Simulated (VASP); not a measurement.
A run of VASP 6.6.1 is set up as follows.

Contents of INCAR:

```
SYSTEM = SiC
  PREC = Accurate
  ENCUT = 520
  EDIFF = 1E-6
  ISMEAR = -1
  SIGMA = 0.05
  LREAL = .FALSE.
  LASPH = .TRUE.
  NELM = 80
  ALGO = Normal
  ISIF = 2
  LWAVE = .FALSE.
  LCHARG = .FALSE.
  METAGGA = RSCAN
  LMIXTAU = .TRUE.
  NBANDS = 11
```

File KPOINTS:

```
regular mesh
0
G
  10 10 10
  0 0 0
```

The input POSCAR:

```
SiC
1.0
    0.0000000000      2.1790000000      2.1790000000
    2.1790000000      0.0000000000      2.1790000000
    2.1790000000      2.1790000000      0.0000000000
Si C
1 1
Direct
    0.0000000000      0.0000000000      0.0000000000
    0.7500000000      0.7500000000      0.7500000000
```

Contents of KPOINTS_OPT:

```
path GXWKGLUWLK,UX
15
line-mode
reciprocal
 0.0000000000  0.0000000000  0.0000000000  G
 0.5000000000  0.0000000000  0.5000000000  X

 0.5000000000  0.0000000000  0.5000000000  X
 0.5000000000  0.2500000000  0.7500000000  W

 0.5000000000  0.2500000000  0.7500000000  W
 0.3750000000  0.3750000000  0.7500000000  K

 0.3750000000  0.3750000000  0.7500000000  K
 0.0000000000  0.0000000000  0.0000000000  G

 0.0000000000  0.0000000000  0.0000000000  G
 0.5000000000  0.5000000000  0.5000000000  L

 0.5000000000  0.5000000000  0.5000000000  L
 0.6250000000  0.2500000000  0.6250000000  U

 0.6250000000  0.2500000000  0.6250000000  U
 0.5000000000  0.2500000000  0.7500000000  W

 0.5000000000  0.2500000000  0.7500000000  W
 0.5000000000  0.5000000000  0.5000000000  L

 0.5000000000  0.5000000000  0.5000000000  L
 0.3750000000  0.3750000000  0.7500000000  K

 0.6250000000  0.2500000000  0.6250000000  U
 0.5000000000  0.0000000000  0.5000000000  X
```

Potentials or basis: VASP PAW PBE potentials, release 64 (Si, C).

Launch:

```console
$ cat potpaw_PBE.64/Si/POTCAR potpaw_PBE.64/C/POTCAR > POTCAR
$ mpirun -np 1 vasp_std > vasp.out
```

Question: Predict the band gap along the path.

Answer: 1.75 eV, indirect (least direct gap 5.08 eV).

Question: Estimate the band gap on the k mesh.

Answer: 1.75 eV, indirect (least direct gap 5.08 eV).

Question: Predict the pressure.

Answer: -1.4 GPa.

Levels at the corners of the path, in eV from the valence-band top:
```
point  band 2  band 3  band 4  band 5  band 6  band 7
    Γ    0.00    0.00    0.00    6.83    7.81    7.81
    X   -8.05   -3.33   -3.33    1.75    4.82   15.08
    X   -8.05   -3.33   -3.33    1.75    4.82   15.08
    W   -7.24   -5.16   -4.80    5.74   10.11   10.18
    W   -7.24   -5.16   -4.80    5.74   10.11   10.18
    K   -7.50   -5.71   -2.71    3.56    8.40   12.68
    K   -7.50   -5.71   -2.71    3.56    8.40   12.68
    Γ    0.00    0.00    0.00    6.83    7.81    7.81
    Γ    0.00    0.00    0.00    6.83    7.81    7.81
    L   -8.81   -1.11   -1.11    5.97    7.74    7.74
    L   -8.81   -1.11   -1.11    5.97    7.74    7.74
    U   -7.50   -5.71   -2.71    3.56    8.40   12.68
    U   -7.50   -5.71   -2.71    3.56    8.40   12.68
    W   -7.24   -5.16   -4.80    5.74   10.11   10.18
    W   -7.24   -5.16   -4.80    5.74   10.11   10.18
    L   -8.81   -1.11   -1.11    5.97    7.74    7.74
    L   -8.81   -1.11   -1.11    5.97    7.74    7.74
    K   -7.50   -5.71   -2.71    3.56    8.40   12.68
    U   -7.50   -5.71   -2.71    3.56    8.40   12.68
    X   -8.05   -3.33   -3.33    1.75    4.82   15.08
```

Caveat: the PAW data sets were made with another functional, which shifts forces and pressure a little.

**What was measured.**

From “Insight into the structural, elastic and electronic properties of a new orthorhombic 6O-SiC polytype”, 2020, pmc:7200658, for a bulk crystal of SiC: band gap 2.4 eV (indirect).

Measured gap of SiC: 2.4 eV (indirect; quoted in “Insight into the structural, elastic and electronic properties of a new orthorhombic 6O-SiC polytype”, 2020, pmc:7200658). This calculation gives 1.75 eV (-0.65 eV). The value is that of rSCAN, without temperature or zero-point motion.

Timing: the rSCAN band structure behind this (2 atoms in its input) took 68 s on one MPI rank of Intel Xeon Platinum 8259CL (Skylake/Cascade Lake). The host was shared, so the time is rough.
